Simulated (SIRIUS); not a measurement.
# NiS (P6_3/mmc) in SIRIUS: reference runs

How does NiS come out in PBEsol? The cell is run as given, and energy against volume gives the equilibrium volume and stiffness.

All numbers are computed with SIRIUS 7.12.0; they aren't measurements. Logs are shortened: lines on timing, memory, paths and dates and some standing lists are left out, and cuts for length are marked. The log counts tension as positive stress, the text compression.

## (1) The structure

Symmetry: P6_3/mmc, No. 194, hexagonal system. The conventional cell has a = 3.425 Å, b = 3.425 Å, c = 5.340 Å, α = 90.00°, β = 90.00°, γ = 120.00°. Ni (site symmetry -3m) is surrounded by 6 S at 2.39 Å and 2 Ni at 2.67 Å. Around S (site symmetry -6m2) lie 6 Ni at 2.39 Å.

## (2) Single point, PBEsol, collinear spin, ferromagnetic start

The input, sirius.json:

```json
{
  "control": {
    "processing_unit": "cpu",
    "std_evp_solver_name": "lapack",
    "gen_evp_solver_name": "lapack",
    "verbosity": 2,
    "print_forces": true,
    "ortho_rf": true,
    "use_second_variation": true,
    "rmt_max": 3.0,
    "num_bands_to_print": 24,
    "save_wf": true
  },
  "parameters": {
    "electronic_structure_method": "full_potential_lapwlo",
    "xc_functionals": ["XC_GGA_X_PBE_SOL", "XC_GGA_C_PBE_SOL"],
    "core_relativity": "dirac",
    "valence_relativity": "iora",
    "num_fv_states": 49,
    "smearing": "fermi_dirac",
    "smearing_width": 0.0018374661,
    "pw_cutoff": 21,
    "gk_cutoff": 3.96,
    "lmax_apw": 10,
    "lmax_rho": 8,
    "lmax_pot": 8,
    "num_mag_dims": 1,
    "auto_rmt": 0,
    "ngridk": [9, 9, 5],
    "shiftk": [0, 0, 0],
    "num_dft_iter": 80,
    "energy_tol": 1e-07,
    "density_tol": 1e-05,
    "use_symmetry": true
  },
  "settings": {"tol_ne": 1e-10},
  "iterative_solver": {"type": "exact"},
  "mixer": {"type": "anderson", "beta": 0.4, "max_history": 8},
  "unit_cell": {
    "lattice_vectors": [[6.4723119768, 0.0, 0.0], [-3.2361559884, 5.6051865932, 0.0], [0.0, 0.0, 10.0911375055]],
    "atom_types": ["Ni", "S"],
    "atom_files": {"Ni": "Ni.json", "S": "S.json"},
    "atoms": {
      "Ni": [[0.0, 0.0, 0.5, 0.0, 0.0, 1.0], [0.0, 0.0, 0.0, 0.0, 0.0, 1.0]],
      "S": [[0.6666666667, 0.3333333333, 0.75, 0.0, 0.0, 0.0], [0.3333333333, 0.6666666667, 0.25, 0.0, 0.0, 0.0]]
    }
  }
}
```

The input, Ni.json:

```json
{
  "name": "nickel",
  "symbol": "Ni",
  "number": 28,
  "mass": 58.6934,
  "rmin": 1e-06,
  "rmt": 2.22,
  "nrmt": 800,
  "rinf": 14.89,
  "core": "1s2s2p",
  "valence": [
    {"basis": [{"enu": 0.08, "dme": 0, "n": 0, "auto": 0}, {"enu": 0.08, "dme": 1, "n": 0, "auto": 0}]},
    {"l": 0, "n": 1, "basis": [{"enu": 0.18, "dme": 0, "n": 0, "auto": 0}]},
    {"l": 1, "n": 2, "basis": [{"enu": 0.18, "dme": 0, "n": 0, "auto": 0}]},
    {"l": 2, "n": 3, "basis": [{"enu": 0.1691, "dme": 0, "n": 0, "auto": 0}]},
    {"l": 3, "n": 4, "basis": [{"enu": 0.18, "dme": 0, "n": 0, "auto": 0}]}
  ],
  "lo": [
    {"l": 0, "basis": [{"enu": 0.18, "dme": 0, "n": 0, "auto": 0}, {"enu": 0.18, "dme": 1, "n": 0, "auto": 0}]},
    {
      "l": 0,
      "basis": [{"enu": -3.6566, "dme": 0, "n": 3, "auto": 1}, {"enu": -3.6566, "dme": 1, "n": 3, "auto": 1}]
    },
    {
      "l": 0,
      "basis": [{"enu": -3.6566, "dme": 1, "n": 3, "auto": 1}, {"enu": 0.18, "dme": 0, "n": 0, "auto": 0}]
    },
    {"l": 0, "basis": [{"enu": 0.18, "dme": 0, "n": 0, "auto": 0}, {"enu": 3.4265, "dme": 0, "n": 0, "auto": 0}]},
    {"l": 1, "basis": [{"enu": 0.18, "dme": 0, "n": 0, "auto": 0}, {"enu": 0.18, "dme": 1, "n": 0, "auto": 0}]},
    {
      "l": 1,
      "basis": [{"enu": -2.2209, "dme": 0, "n": 3, "auto": 1}, {"enu": -2.2209, "dme": 1, "n": 3, "auto": 1}]
    },
    {
      "l": 1,
      "basis": [{"enu": -2.2209, "dme": 1, "n": 3, "auto": 1}, {"enu": 0.18, "dme": 0, "n": 0, "auto": 0}]
    },
    {"l": 1, "basis": [{"enu": 0.18, "dme": 0, "n": 0, "auto": 0}, {"enu": 3.9135, "dme": 0, "n": 0, "auto": 0}]},
    {
      "l": 2,
      "basis": [{"enu": 0.1691, "dme": 0, "n": 0, "auto": 0}, {"enu": 0.1691, "dme": 1, "n": 0, "auto": 0}]
    },
    {
      "l": 2,
      "basis": [{"enu": 0.1691, "dme": 1, "n": 0, "auto": 0}, {"enu": 0.1691, "dme": 2, "n": 0, "auto": 0}]
    },
    {
      "l": 2,
      "basis": [{"enu": 0.1691, "dme": 0, "n": 0, "auto": 0}, {"enu": 3.3344, "dme": 0, "n": 0, "auto": 0}]
    },
    {"l": 3, "basis": [{"enu": 0.18, "dme": 0, "n": 0, "auto": 0}, {"enu": 0.18, "dme": 1, "n": 0, "auto": 0}]},
    {"l": 3, "basis": [{"enu": 0.18, "dme": 0, "n": 0, "auto": 0}, {"enu": 3.7106, "dme": 0, "n": 0, "auto": 0}]}
  ],
  "free_atom": [... radial grid and density of the free atom, the start of the SCF ...]
}
```

The input, S.json:

```json
{
  "name": "sulphur",
  "symbol": "S",
  "number": 16,
  "mass": 32.065,
  "rmin": 1e-06,
  "rmt": 2.12,
  "nrmt": 800,
  "rinf": 13.52,
  "core": "1s",
  "valence": [
    {"basis": [{"enu": 0.08, "dme": 0, "n": 0, "auto": 0}, {"enu": 0.08, "dme": 1, "n": 0, "auto": 0}]},
    {"l": 0, "n": 1, "basis": [{"enu": 0.0434, "dme": 0, "n": 0, "auto": 0}]},
    {"l": 1, "n": 2, "basis": [{"enu": 0.18, "dme": 0, "n": 0, "auto": 0}]},
    {"l": 2, "n": 3, "basis": [{"enu": 0.18, "dme": 0, "n": 0, "auto": 0}]},
    {"l": 3, "n": 4, "basis": [{"enu": 0.18, "dme": 0, "n": 0, "auto": 0}]}
  ],
  "lo": [
    {
      "l": 0,
      "basis": [{"enu": 0.0434, "dme": 0, "n": 0, "auto": 0}, {"enu": 0.0434, "dme": 1, "n": 0, "auto": 0}]
    },
    {
      "l": 0,
      "basis": [{"enu": 0.0434, "dme": 1, "n": 0, "auto": 0}, {"enu": 0.0434, "dme": 2, "n": 0, "auto": 0}]
    },
    {
      "l": 0,
      "basis": [{"enu": -7.2963, "dme": 0, "n": 2, "auto": 1}, {"enu": -7.2963, "dme": 1, "n": 2, "auto": 1}]
    },
    {
      "l": 0,
      "basis": [{"enu": 0.0434, "dme": 0, "n": 0, "auto": 0}, {"enu": 2.7134, "dme": 0, "n": 0, "auto": 0}]
    },
    {"l": 1, "basis": [{"enu": 0.18, "dme": 0, "n": 0, "auto": 0}, {"enu": 0.18, "dme": 1, "n": 0, "auto": 0}]},
    {
      "l": 1,
      "basis": [{"enu": -5.3082, "dme": 0, "n": 2, "auto": 1}, {"enu": -5.3082, "dme": 1, "n": 2, "auto": 1}]
    },
    {
      "l": 1,
      "basis": [{"enu": -5.3082, "dme": 1, "n": 2, "auto": 1}, {"enu": 0.18, "dme": 0, "n": 0, "auto": 0}]
    },
    {"l": 1, "basis": [{"enu": 0.18, "dme": 0, "n": 0, "auto": 0}, {"enu": 4.274, "dme": 0, "n": 0, "auto": 0}]},
    {"l": 2, "basis": [{"enu": 0.18, "dme": 0, "n": 0, "auto": 0}, {"enu": 0.18, "dme": 1, "n": 0, "auto": 0}]},
    {"l": 2, "basis": [{"enu": 0.18, "dme": 1, "n": 0, "auto": 0}, {"enu": 0.18, "dme": 2, "n": 0, "auto": 0}]},
    {"l": 2, "basis": [{"enu": 0.18, "dme": 0, "n": 0, "auto": 0}, {"enu": 3.651, "dme": 0, "n": 0, "auto": 0}]},
    {"l": 3, "basis": [{"enu": 0.18, "dme": 0, "n": 0, "auto": 0}, {"enu": 0.18, "dme": 1, "n": 0, "auto": 0}]}
  ],
  "free_atom": [... radial grid and density of the free atom, the start of the SCF ...]
}
```

The input, sirius_start.json:

```json
{
  "control": {
    "processing_unit": "cpu",
    "std_evp_solver_name": "lapack",
    "gen_evp_solver_name": "lapack",
    "verbosity": 1,
    "print_forces": false,
    "ortho_rf": true,
    "use_second_variation": true,
    "rmt_max": 3.0,
    "num_bands_to_print": 24,
    "save_wf": false
  },
  "parameters": {
    "electronic_structure_method": "full_potential_lapwlo",
    "xc_functionals": ["XC_LDA_X", "XC_LDA_C_PW"],
    "core_relativity": "dirac",
    "valence_relativity": "iora",
    "num_fv_states": 49,
    "smearing": "fermi_dirac",
    "smearing_width": 0.0055123983,
    "pw_cutoff": 21,
    "gk_cutoff": 3.17,
    "lmax_apw": 10,
    "lmax_rho": 8,
    "lmax_pot": 8,
    "num_mag_dims": 1,
    "auto_rmt": 0,
    "ngridk": [4, 4, 2],
    "shiftk": [0, 0, 0],
    "num_dft_iter": 30,
    "energy_tol": 0.01,
    "density_tol": 0.05,
    "use_symmetry": true
  },
  "settings": {"tol_ne": 1e-10},
  "iterative_solver": {"type": "exact"},
  "mixer": {"type": "anderson", "beta": 0.4, "max_history": 8},
  "unit_cell": {
    "lattice_vectors": [[6.4723119768, 0.0, 0.0], [-3.2361559884, 5.6051865932, 0.0], [0.0, 0.0, 10.0911375055]],
    "atom_types": ["Ni", "S"],
    "atom_files": {"Ni": "Ni.json", "S": "S.json"},
    "atoms": {
      "Ni": [[0.0, 0.0, 0.5, 0.0, 0.0, 1.0], [0.0, 0.0, 0.0, 0.0, 0.0, 1.0]],
      "S": [[0.6666666667, 0.3333333333, 0.75, 0.0, 0.0, 0.0], [0.3333333333, 0.6666666667, 0.25, 0.0, 0.0, 0.0]]
    }
  }
}
```

Potentials or basis: all-electron FP-LAPW, apw+lo standard.

Launch:

```bash
$ OMP_NUM_THREADS=2 sirius.scf --input=sirius_start.json --output=start.json
$ OMP_NUM_THREADS=2 sirius.scf --input=sirius.json --output=output.json --task=1
```

The log of the run:

```text
[info] SIRIUS version : 7.12.0
[info] number of MPI ranks           : 1
[info] MPI grid                      : 1 1
[info] maximum number of OMP threads : 2
[fft] FFT context for density and potential
[fft] =====================================
[fft]   plane wave cutoff                     : 21
[fft]   grid size                             : 48 48 72   total : 165888
[fft]   grid limits                           : -23 24   -23 24   -35 36
[fft]   number of G-vectors within the cutoff : 57247
[fft]   number of G-shells                    : 2850
[fft] FFT context for coarse grid
[fft] =====================================
[fft]   plane wave cutoff                     : 7.92
[fft]   grid size                             : 20 20 30   total : 12000
[fft]   grid limits                           : -9 10   -9 10   -14 15
[fft]   number of G-vectors within the cutoff : 3031
[fft]   number of G-shells                    : 198
[unit cell] lattice vectors
[unit cell]   a1 :       6.4723119768      0.0000000000      0.0000000000
[unit cell]   a2 :      -3.2361559884      5.6051865932      0.0000000000
[unit cell]   a3 :       0.0000000000      0.0000000000     10.0911375055
[unit cell] reciprocal lattice vectors
[unit cell]   b1 :       0.9707791172      0.5604795846     -0.0000000000
[unit cell]   b2 :       0.0000000000      1.1209591693      0.0000000000
[unit cell]   b3 :       0.0000000000     -0.0000000000      0.6226439094
[unit cell] unit cell volume :       366.09149667 [a.u.^3]
[unit cell] 1/sqrt(omega)    :         0.05226430
[unit cell] MT volume        :       171.48216786 (46.84%)
[unit cell] IT volume        :       194.60932882 (53.16%)
[unit cell] number of atom types : 2
[unit cell] type id : 0 symbol : Ni mt_radius :   2.220000 num_atoms : 2
[unit cell] type id : 1 symbol :  S mt_radius :   2.120000 num_atoms : 2
[unit cell] total number of atoms : 4
[unit cell] number of symmetry classes : 2
[unit cell] atom id  type id  class id             position                      vector_field
[unit cell] ------------------------------------------------------------------------------------------
[unit cell]      0        0        0      0.00000   0.00000   0.50000      0.00000   0.00000   1.00000
[unit cell]      1        0        0      0.00000   0.00000   0.00000      0.00000   0.00000   1.00000
[... 394 lines left out ...]
[generate_core_charge_density]   n,l,k : 2 1 2  energy :         -30.23370387
[generate_core_charge_density] atom class : 1
[generate_core_charge_density]   n,l,k : 1 0 1  energy :         -87.81223916
[... 45 lines left out ...]
[find] valence_eval_sum               :    -127.22227037
[find] core_eval_sum                  :   -2061.87738697
[find] kinetic energy                 :    3886.46303932
[find] enuc                           :   -4624.66182828
[find] <rho|V^{XC}>                   :    -228.59650048
[find] <rho|E^{XC}>                   :    -174.61518386
[find] <mag|B^{XC}>                   :      -0.00000000
[find] <rho|V^{H}>                    :   -5846.96619617
[find] smearing (-TS)                 :      -0.00084102
[find] SCF correction                 :      -0.00001131
[find] Total energy                   :   -3836.29708222 (Ha),   -7672.59416443 (Ry)
[find] Free energy (E-TS)             :   -3836.29792324 (Ha),   -7672.59584647 (Ry)
[find] band gap (eV)                  :       0.00000000
[find] Efermi                         :       0.28466682
[find] iteration : 11, RMS (target) : 2.3869e-06 (1.0000e-05) , energy difference (target) : 5.9144e-09 (1.0000e-07)
[find] converged after 12 SCF iterations!
[find] Charges and magnetic moments
[find] --------------------------------------------------------------------------------
[find] atom      charge    core leakage                 moment                |moment|
[find] --------------------------------------------------------------------------------
[find]    0   26.882578    4.227297e-13  [  0.00000,   0.00000,   0.00000]    0.000000
[find]    1   26.882578    4.227297e-13  [  0.00000,   0.00000,   0.00000]    0.000000
[find]    2   14.267939    0.000000e+00  [  0.00000,   0.00000,   0.00000]    0.000000
[find]    3   14.267939    0.000000e+00  [  0.00000,   0.00000,   0.00000]    0.000000
[find] total core leakage    : 8.45459324e-13
[find] interstitial charge   : 5.698964
[find] interstitial moment   : [  0.00000,   0.00000,  -0.00000], magnitude : 0.000000
[find] total charge          : 87.999999
[find] total moment          : [  0.00000,   0.00000,   0.00000], magnitude : 0.000000
[find] Energy
[find] --------------------------------------------------------------------------------
[find] valence_eval_sum               :    -127.22227037
[find] core_eval_sum                  :   -2061.87738697
[find] kinetic energy                 :    3886.46303932
[find] enuc                           :   -4624.66182828
[find] <rho|V^{XC}>                   :    -228.59650048
[find] <rho|E^{XC}>                   :    -174.61518386
[find] <mag|B^{XC}>                   :      -0.00000000
[find] <rho|V^{H}>                    :   -5846.96619617
[find] smearing (-TS)                 :      -0.00084102
[find] SCF correction                 :      -0.00001131
[find] Total energy                   :   -3836.29708222 (Ha),   -7672.59416443 (Ry)
[find] Free energy (E-TS)             :   -3836.29792324 (Ha),   -7672.59584647 (Ry)
[find] band gap (eV)                  :       0.00000000
[find] Efermi                         :       0.28466682
[ground_state]
[ground_state] ==== total Forces in Ha/bohr =====
[ground_state] atom:    0, force:       0.0000000      0.0000000      0.0000000
[ground_state] atom:    1, force:       0.0000000      0.0000000      0.0000000
[ground_state] atom:    2, force:       0.0000000     -0.0000000     -0.0000000
[ground_state] atom:    3, force:      -0.0000000      0.0000000      0.0000000
[ground_state] ==== contribution from density =====
[ground_state] atom:    0, force:       0.0000000      0.0000000      0.0000000
[ground_state] atom:    1, force:       0.0000000      0.0000000      0.0000000
[ground_state] atom:    2, force:       0.0000000     -0.0000000      0.0000000
[ground_state] atom:    3, force:      -0.0000000      0.0000000      0.0000000
[ground_state] ==== contribution from Hartree potential =====
[ground_state] atom:    0, force:       0.0000000      0.0000000      0.0000000
[ground_state] atom:    1, force:       0.0000000      0.0000000      0.0000000
[ground_state] atom:    2, force:       0.0000000      0.0000000      0.0000000
[ground_state] atom:    3, force:      -0.0000000      0.0000000     -0.0000000
[ground_state] ==== contribution from IBS =====
[ground_state] atom:    0, force:       0.0000000      0.0000000      0.0000000
[ground_state] atom:    1, force:       0.0000000      0.0000000      0.0000000
[ground_state] atom:    2, force:       0.0000000     -0.0000000     -0.0000000
[ground_state] atom:    3, force:      -0.0000000      0.0000000      0.0000000
```

Run time: 2.6 min. Hardware: 2 threads of Arm Neoverse V2, shared host; peak memory 1 GiB.

What came out:

```yaml
Free_energy: -104390.9845 eV
Band_gap_on_the_k_mesh: none (metal or under the smearing width)
Net_moment: 0.00 μB per cell
All_electrons_inside_the_program's_atomic_spheres: Ni 26.88; S 14.27 (radii Ni 2.22, S 2.12 bohr)
```

Levels at points of the mesh, in eV from the Fermi level:
Spin up:
| k point | band 29 | band 30 | band 31 | band 32 | band 33 | band 34 | band 35 | band 36 |
| --- | --- | --- | --- | --- | --- | --- | --- | --- |
| (0.00, 0.00, 0.00) | -1.45 | -1.45 | -0.93 | -0.42 | 1.54 | 1.54 | 3.58 | 4.24 |
Spin down:
```csv
k point,band 29,band 30,band 31,band 32,band 33,band 34,band 35,band 36
"(0.00, 0.00, 0.00)",-1.45,-1.45,-0.93,-0.42,1.54,1.54,3.58,4.24
```

(Continued in part 2 of 4.)
